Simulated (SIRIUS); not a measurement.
A run of SIRIUS 7.12.0 is set up as follows.

File sirius.json:

```json
{
  "control": {
    "processing_unit": "cpu",
    "std_evp_solver_name": "lapack",
    "gen_evp_solver_name": "lapack",
    "verbosity": 2,
    "print_forces": true,
    "ortho_rf": true,
    "use_second_variation": true,
    "rmt_max": 3.0,
    "num_bands_to_print": 24,
    "save_wf": true
  },
  "parameters": {
    "electronic_structure_method": "full_potential_lapwlo",
    "xc_functionals": ["XC_GGA_X_PBE_SOL", "XC_GGA_C_PBE_SOL"],
    "core_relativity": "dirac",
    "valence_relativity": "iora",
    "num_fv_states": 101,
    "smearing": "fermi_dirac",
    "smearing_width": 0.0018374661,
    "pw_cutoff": 20,
    "gk_cutoff": 3.64,
    "lmax_apw": 10,
    "lmax_rho": 8,
    "lmax_pot": 8,
    "num_mag_dims": 0,
    "auto_rmt": 0,
    "ngridk": [7, 7, 7],
    "shiftk": [0, 0, 0],
    "num_dft_iter": 80,
    "energy_tol": 1e-07,
    "density_tol": 1e-05,
    "use_symmetry": true
  },
  "settings": {"tol_ne": 1e-10},
  "iterative_solver": {"type": "exact"},
  "mixer": {"type": "anderson", "beta": 0.5, "max_history": 8},
  "unit_cell": {
    "lattice_vectors": [
      [-5.5283937776, 5.5283937776, 11.0567875552],
      [5.5283937776, -5.5283937776, 11.0567875552],
      [5.5283937776, 5.5283937776, -11.0567875552]
    ],
    "atom_types": ["As", "Sn", "Zn"],
    "atom_files": {"As": "As.json", "Sn": "Sn.json", "Zn": "Zn.json"},
    "atoms": {
      "As": [[0.112, 0.625, 0.987], [0.875, 0.888, 0.513], [0.638, 0.125, 0.013], [0.375, 0.362, 0.487]],
      "Sn": [[0.25, 0.75, 0.5], [0.5, 0.5, 0.0]],
      "Zn": [[0.75, 0.25, 0.5], [0.0, 0.0, 0.0]]
    }
  }
}
```

The input As.json:

```json
{
  "name": "arsenic",
  "symbol": "As",
  "number": 33,
  "mass": 74.9216,
  "rmin": 1e-06,
  "rmt": 2.31,
  "nrmt": 800,
  "rinf": 15.07,
  "core": "1s2s2p",
  "valence": [
    {"basis": [{"enu": -0.03, "dme": 0, "n": 0, "auto": 0}, {"enu": -0.03, "dme": 1, "n": 0, "auto": 0}]},
    {"l": 0, "n": 1, "basis": [{"enu": -0.0514, "dme": 0, "n": 0, "auto": 0}]},
    {"l": 1, "n": 2, "basis": [{"enu": 0.07, "dme": 0, "n": 0, "auto": 0}]},
    {"l": 2, "n": 3, "basis": [{"enu": 0.07, "dme": 0, "n": 0, "auto": 0}]},
    {"l": 3, "n": 4, "basis": [{"enu": 0.07, "dme": 0, "n": 0, "auto": 0}]}
  ],
  "lo": [
    {
      "l": 0,
      "basis": [{"enu": -0.0514, "dme": 0, "n": 0, "auto": 0}, {"enu": -0.0514, "dme": 1, "n": 0, "auto": 0}]
    },
    {
      "l": 0,
      "basis": [{"enu": -0.0514, "dme": 1, "n": 0, "auto": 0}, {"enu": -0.0514, "dme": 2, "n": 0, "auto": 0}]
    },
    {
      "l": 0,
      "basis": [{"enu": -6.6808, "dme": 0, "n": 3, "auto": 1}, {"enu": -6.6808, "dme": 1, "n": 3, "auto": 1}]
    },
    {
      "l": 0,
      "basis": [{"enu": -0.0514, "dme": 0, "n": 0, "auto": 0}, {"enu": 2.1974, "dme": 0, "n": 0, "auto": 0}]
    },
    {"l": 1, "basis": [{"enu": 0.07, "dme": 0, "n": 0, "auto": 0}, {"enu": 0.07, "dme": 1, "n": 0, "auto": 0}]},
    {
      "l": 1,
      "basis": [{"enu": -4.6309, "dme": 0, "n": 3, "auto": 1}, {"enu": -4.6309, "dme": 1, "n": 3, "auto": 1}]
    },
    {
      "l": 1,
      "basis": [{"enu": -4.6309, "dme": 1, "n": 3, "auto": 1}, {"enu": 0.07, "dme": 0, "n": 0, "auto": 0}]
    },
    {"l": 1, "basis": [{"enu": 0.07, "dme": 0, "n": 0, "auto": 0}, {"enu": 3.5182, "dme": 0, "n": 0, "auto": 0}]},
    {"l": 2, "basis": [{"enu": 0.07, "dme": 0, "n": 0, "auto": 0}, {"enu": 0.07, "dme": 1, "n": 0, "auto": 0}]},
    {
      "l": 2,
      "basis": [{"enu": -1.2385, "dme": 0, "n": 3, "auto": 1}, {"enu": -1.2385, "dme": 1, "n": 3, "auto": 1}]
    },
    {
      "l": 2,
      "basis": [{"enu": -1.2385, "dme": 1, "n": 3, "auto": 1}, {"enu": 0.07, "dme": 0, "n": 0, "auto": 0}]
    },
    {"l": 2, "basis": [{"enu": 0.07, "dme": 0, "n": 0, "auto": 0}, {"enu": 3.968, "dme": 0, "n": 0, "auto": 0}]},
    {"l": 3, "basis": [{"enu": 0.07, "dme": 0, "n": 0, "auto": 0}, {"enu": 0.07, "dme": 1, "n": 0, "auto": 0}]},
    {"l": 3, "basis": [{"enu": 0.07, "dme": 0, "n": 0, "auto": 0}, {"enu": 3.3308, "dme": 0, "n": 0, "auto": 0}]}
  ],
  "free_atom": [... radial grid and density of the free atom, the start of the SCF ...]
}
```

Contents of Sn.json:

```json
{
  "name": "tin",
  "symbol": "Sn",
  "number": 50,
  "mass": 118.71,
  "rmin": 1e-06,
  "rmt": 2.46,
  "nrmt": 800,
  "rinf": 17.22,
  "core": "1s2s2p3s3p3d",
  "valence": [
    {"basis": [{"enu": -0.03, "dme": 0, "n": 0, "auto": 0}, {"enu": -0.03, "dme": 1, "n": 0, "auto": 0}]},
    {"l": 0, "n": 1, "basis": [{"enu": -0.007, "dme": 0, "n": 0, "auto": 0}]},
    {"l": 1, "n": 2, "basis": [{"enu": 0.07, "dme": 0, "n": 0, "auto": 0}]},
    {"l": 2, "n": 3, "basis": [{"enu": 0.07, "dme": 0, "n": 0, "auto": 0}]},
    {"l": 3, "n": 4, "basis": [{"enu": 0.07, "dme": 0, "n": 0, "auto": 0}]}
  ],
  "lo": [
    {
      "l": 0,
      "basis": [{"enu": -0.007, "dme": 0, "n": 0, "auto": 0}, {"enu": -0.007, "dme": 1, "n": 0, "auto": 0}]
    },
    {
      "l": 0,
      "basis": [{"enu": -4.6845, "dme": 0, "n": 4, "auto": 1}, {"enu": -4.6845, "dme": 1, "n": 4, "auto": 1}]
    },
    {
      "l": 0,
      "basis": [{"enu": -4.6845, "dme": 1, "n": 4, "auto": 1}, {"enu": -0.007, "dme": 0, "n": 0, "auto": 0}]
    },
    {
      "l": 0,
      "basis": [{"enu": -0.007, "dme": 0, "n": 0, "auto": 0}, {"enu": 2.6369, "dme": 0, "n": 0, "auto": 0}]
    },
    {"l": 1, "basis": [{"enu": 0.07, "dme": 0, "n": 0, "auto": 0}, {"enu": 0.07, "dme": 1, "n": 0, "auto": 0}]},
    {
      "l": 1,
      "basis": [{"enu": -3.0743, "dme": 0, "n": 4, "auto": 1}, {"enu": -3.0743, "dme": 1, "n": 4, "auto": 1}]
    },
    {
      "l": 1,
      "basis": [{"enu": -3.0743, "dme": 1, "n": 4, "auto": 1}, {"enu": 0.07, "dme": 0, "n": 0, "auto": 0}]
    },
    {"l": 1, "basis": [{"enu": 0.07, "dme": 0, "n": 0, "auto": 0}, {"enu": 3.1105, "dme": 0, "n": 0, "auto": 0}]},
    {"l": 2, "basis": [{"enu": 0.07, "dme": 0, "n": 0, "auto": 0}, {"enu": 0.07, "dme": 1, "n": 0, "auto": 0}]},
    {
      "l": 2,
      "basis": [{"enu": -0.7416, "dme": 0, "n": 4, "auto": 1}, {"enu": -0.7416, "dme": 1, "n": 4, "auto": 1}]
    },
    {
      "l": 2,
      "basis": [{"enu": -0.7416, "dme": 1, "n": 4, "auto": 1}, {"enu": 0.07, "dme": 0, "n": 0, "auto": 0}]
    },
    {"l": 2, "basis": [{"enu": 0.07, "dme": 0, "n": 0, "auto": 0}, {"enu": 3.5071, "dme": 0, "n": 0, "auto": 0}]},
    {"l": 3, "basis": [{"enu": 0.07, "dme": 0, "n": 0, "auto": 0}, {"enu": 0.07, "dme": 1, "n": 0, "auto": 0}]},
    {"l": 3, "basis": [{"enu": 0.07, "dme": 0, "n": 0, "auto": 0}, {"enu": 2.9453, "dme": 0, "n": 0, "auto": 0}]}
  ],
  "free_atom": [... radial grid and density of the free atom, the start of the SCF ...]
}
```

The input Zn.json:

```json
{
  "name": "zinc",
  "symbol": "Zn",
  "number": 30,
  "mass": 65.38,
  "rmin": 1e-06,
  "rmt": 2.31,
  "nrmt": 800,
  "rinf": 14.28,
  "core": "1s2s2p",
  "valence": [
    {"basis": [{"enu": -0.03, "dme": 0, "n": 0, "auto": 0}, {"enu": -0.03, "dme": 1, "n": 0, "auto": 0}]},
    {"l": 0, "n": 1, "basis": [{"enu": 0.07, "dme": 0, "n": 0, "auto": 0}]},
    {"l": 1, "n": 2, "basis": [{"enu": 0.07, "dme": 0, "n": 0, "auto": 0}]},
    {"l": 2, "n": 3, "basis": [{"enu": 0.042, "dme": 0, "n": 0, "auto": 0}]},
    {"l": 3, "n": 4, "basis": [{"enu": 0.07, "dme": 0, "n": 0, "auto": 0}]}
  ],
  "lo": [
    {"l": 0, "basis": [{"enu": 0.07, "dme": 0, "n": 0, "auto": 0}, {"enu": 0.07, "dme": 1, "n": 0, "auto": 0}]},
    {
      "l": 0,
      "basis": [{"enu": -4.4169, "dme": 0, "n": 3, "auto": 1}, {"enu": -4.4169, "dme": 1, "n": 3, "auto": 1}]
    },
    {
      "l": 0,
      "basis": [{"enu": -4.4169, "dme": 1, "n": 3, "auto": 1}, {"enu": 0.07, "dme": 0, "n": 0, "auto": 0}]
    },
    {"l": 0, "basis": [{"enu": 0.07, "dme": 0, "n": 0, "auto": 0}, {"enu": 3.0684, "dme": 0, "n": 0, "auto": 0}]},
    {"l": 1, "basis": [{"enu": 0.07, "dme": 0, "n": 0, "auto": 0}, {"enu": 0.07, "dme": 1, "n": 0, "auto": 0}]},
    {
      "l": 1,
      "basis": [{"enu": -2.7579, "dme": 0, "n": 3, "auto": 1}, {"enu": -2.7579, "dme": 1, "n": 3, "auto": 1}]
    },
    {
      "l": 1,
      "basis": [{"enu": -2.7579, "dme": 1, "n": 3, "auto": 1}, {"enu": 0.07, "dme": 0, "n": 0, "auto": 0}]
    },
    {"l": 1, "basis": [{"enu": 0.07, "dme": 0, "n": 0, "auto": 0}, {"enu": 3.5182, "dme": 0, "n": 0, "auto": 0}]},
    {"l": 2, "basis": [{"enu": 0.042, "dme": 0, "n": 0, "auto": 0}, {"enu": 0.042, "dme": 1, "n": 0, "auto": 0}]},
    {"l": 2, "basis": [{"enu": 0.042, "dme": 1, "n": 0, "auto": 0}, {"enu": 0.042, "dme": 2, "n": 0, "auto": 0}]},
    {
      "l": 2,
      "basis": [{"enu": 0.042, "dme": 0, "n": 0, "auto": 0}, {"enu": 2.9654, "dme": 0, "n": 0, "auto": 0}]
    },
    {"l": 3, "basis": [{"enu": 0.07, "dme": 0, "n": 0, "auto": 0}, {"enu": 0.07, "dme": 1, "n": 0, "auto": 0}]},
    {"l": 3, "basis": [{"enu": 0.07, "dme": 0, "n": 0, "auto": 0}, {"enu": 3.3308, "dme": 0, "n": 0, "auto": 0}]}
  ],
  "free_atom": [... radial grid and density of the free atom, the start of the SCF ...]
}
```

The input sirius_start.json:

```json
{
  "control": {
    "processing_unit": "cpu",
    "std_evp_solver_name": "lapack",
    "gen_evp_solver_name": "lapack",
    "verbosity": 1,
    "print_forces": false,
    "ortho_rf": true,
    "use_second_variation": true,
    "rmt_max": 3.0,
    "num_bands_to_print": 24,
    "save_wf": false
  },
  "parameters": {
    "electronic_structure_method": "full_potential_lapwlo",
    "xc_functionals": ["XC_LDA_X", "XC_LDA_C_PW"],
    "core_relativity": "dirac",
    "valence_relativity": "iora",
    "num_fv_states": 101,
    "smearing": "fermi_dirac",
    "smearing_width": 0.0055123983,
    "pw_cutoff": 20,
    "gk_cutoff": 2.91,
    "lmax_apw": 10,
    "lmax_rho": 8,
    "lmax_pot": 8,
    "num_mag_dims": 0,
    "auto_rmt": 0,
    "ngridk": [3, 3, 3],
    "shiftk": [0, 0, 0],
    "num_dft_iter": 30,
    "energy_tol": 0.01,
    "density_tol": 0.05,
    "use_symmetry": true
  },
  "settings": {"tol_ne": 1e-10},
  "iterative_solver": {"type": "exact"},
  "mixer": {"type": "anderson", "beta": 0.5, "max_history": 8},
  "unit_cell": {
    "lattice_vectors": [
      [-5.5283937776, 5.5283937776, 11.0567875552],
      [5.5283937776, -5.5283937776, 11.0567875552],
      [5.5283937776, 5.5283937776, -11.0567875552]
    ],
    "atom_types": ["As", "Sn", "Zn"],
    "atom_files": {"As": "As.json", "Sn": "Sn.json", "Zn": "Zn.json"},
    "atoms": {
      "As": [[0.112, 0.625, 0.987], [0.875, 0.888, 0.513], [0.638, 0.125, 0.013], [0.375, 0.362, 0.487]],
      "Sn": [[0.25, 0.75, 0.5], [0.5, 0.5, 0.0]],
      "Zn": [[0.75, 0.25, 0.5], [0.0, 0.0, 0.0]]
    }
  }
}
```

File sirius_bands.json:

```json
{
  "control": {
    "processing_unit": "cpu",
    "std_evp_solver_name": "lapack",
    "gen_evp_solver_name": "lapack",
    "verbosity": 2,
    "print_forces": true,
    "ortho_rf": true,
    "use_second_variation": true,
    "rmt_max": 3.0,
    "num_bands_to_print": 24,
    "save_wf": true
  },
  "parameters": {
    "electronic_structure_method": "full_potential_lapwlo",
    "xc_functionals": ["XC_GGA_X_PBE_SOL", "XC_GGA_C_PBE_SOL"],
    "core_relativity": "dirac",
    "valence_relativity": "iora",
    "num_fv_states": 101,
    "smearing": "fermi_dirac",
    "smearing_width": 0.0018374661,
    "pw_cutoff": 20,
    "gk_cutoff": 3.64,
    "lmax_apw": 10,
    "lmax_rho": 8,
    "lmax_pot": 8,
    "num_mag_dims": 0,
    "auto_rmt": 0,
    "ngridk": [7, 7, 7],
    "shiftk": [0, 0, 0],
    "num_dft_iter": 80,
    "energy_tol": 1e-07,
    "density_tol": 1e-05,
    "use_symmetry": true
  },
  "settings": {"tol_ne": 1e-10},
  "iterative_solver": {"type": "exact"},
  "mixer": {"type": "anderson", "beta": 0.5, "max_history": 8},
  "unit_cell": {
    "lattice_vectors": [
      [-5.5283937776, 5.5283937776, 11.0567875552],
      [5.5283937776, -5.5283937776, 11.0567875552],
      [5.5283937776, 5.5283937776, -11.0567875552]
    ],
    "atom_types": ["As", "Sn", "Zn"],
    "atom_files": {"As": "As.json", "Sn": "Sn.json", "Zn": "Zn.json"},
    "atoms": {
      "As": [[0.112, 0.625, 0.987], [0.875, 0.888, 0.513], [0.638, 0.125, 0.013], [0.375, 0.362, 0.487]],
      "Sn": [[0.25, 0.75, 0.5], [0.5, 0.5, 0.0]],
      "Zn": [[0.75, 0.25, 0.5], [0.0, 0.0, 0.0]]
    }
  },
  "kpoints_rel": {
    "G": [0.0, 0.0, 0.0],
    "N": [0.0, 0.5, 0.0],
    "P": [0.25, 0.25, 0.25],
    "S": [-0.3125, 0.3125, 0.3125],
    "S1": [0.3125, 0.6875, -0.3125],
    "X": [0.0, 0.0, 0.5],
    "Y": [-0.125, 0.125, 0.5],
    "Y1": [0.5, 0.5, -0.125],
    "Z": [0.5, 0.5, -0.5]
  },
  "kpoints_path": ["G", "X", "Y", "S", "G", "Z", "S1", "N", "P", "Y1", "Z"]
}
```

Potentials or basis: all-electron FP-LAPW, apw+lo standard.

The run is started by

```sh
$ OMP_NUM_THREADS=2 sirius.scf --input=sirius_start.json --output=start.json
$ OMP_NUM_THREADS=2 sirius.scf --input=sirius.json --output=output.json --task=1
$ OMP_NUM_THREADS=2 sirius.scf --input=sirius_bands.json --output=bands_out.json --task=2
```

**Question.** Predict the band gap along the path.

**Answer.** None (metal or under the smearing width).

**Question.** Estimate the largest force.

**Answer.** 0.683 eV/Å.

Levels at the corners of the path, in eV from the Fermi level:
| point | band 84 | band 85 | band 86 | band 87 | band 88 | band 89 | band 90 | band 91 | band 92 | band 93 |
| --- | --- | --- | --- | --- | --- | --- | --- | --- | --- | --- |
| Γ | -2.49 | -2.49 | -0.11 | -0.08 | -0.08 | -0.06 | 1.14 | 1.50 | 3.11 | 3.11 |
| X | -1.66 | -1.16 | -1.16 | -0.86 | -0.86 | 0.61 | 0.61 | 2.43 | 2.43 | 4.01 |
| Y | -2.03 | -1.30 | -1.30 | -1.16 | -1.16 | 1.01 | 1.01 | 3.10 | 3.10 | 3.39 |
| S | -2.91 | -2.23 | -1.96 | -1.20 | -0.97 | 1.34 | 2.03 | 2.23 | 2.81 | 3.52 |
| Γ | -2.49 | -2.49 | -0.11 | -0.08 | -0.08 | -0.06 | 1.14 | 1.50 | 3.11 | 3.11 |
| Z | -2.68 | -1.79 | -1.79 | -1.40 | -1.40 | 1.13 | 1.13 | 1.22 | 1.22 | 2.04 |
| S1 | -2.91 | -2.23 | -1.96 | -1.20 | -0.97 | 1.34 | 2.03 | 2.23 | 2.81 | 3.52 |
| N | -2.45 | -2.42 | -1.91 | -1.51 | -1.06 | 2.16 | 2.34 | 2.50 | 3.36 | 3.40 |
| P | -2.35 | -1.16 | -1.16 | -1.12 | -1.12 | 1.34 | 1.34 | 2.12 | 2.12 | 3.73 |
| Y1 | -2.03 | -1.30 | -1.30 | -1.16 | -1.16 | 1.01 | 1.01 | 3.10 | 3.10 | 3.39 |
| Z | -2.68 | -1.79 | -1.79 | -1.40 | -1.40 | 1.13 | 1.13 | 1.22 | 1.22 | 2.04 |

Caveat: spin-orbit coupling is left out, which moves the levels of the heavy elements.

**Measured values to compare with.**

From a printed reference work, data compilation, original work of 1971, for a bulk crystal of ZnSnAs2 at 300 K: band gap 0.745 eV (direct).

Measured gap of ZnSnAs2: 0.745 eV (direct; 300 K; a printed reference work, data compilation, original work of 1971). This calculation gives 0.00 eV (-0.74 eV). Spin-orbit coupling on As, Sn is left out. The value is that of PBEsol, without temperature or zero-point motion. Semilocal functionals fall short of measured gaps as a rule.

The PBEsol band structure behind this (8 atoms in its input) took 51 min of wall time on 2 threads of Intel Xeon at 2.5 GHz (Skylake/Cascade Lake). The host was shared with other jobs.
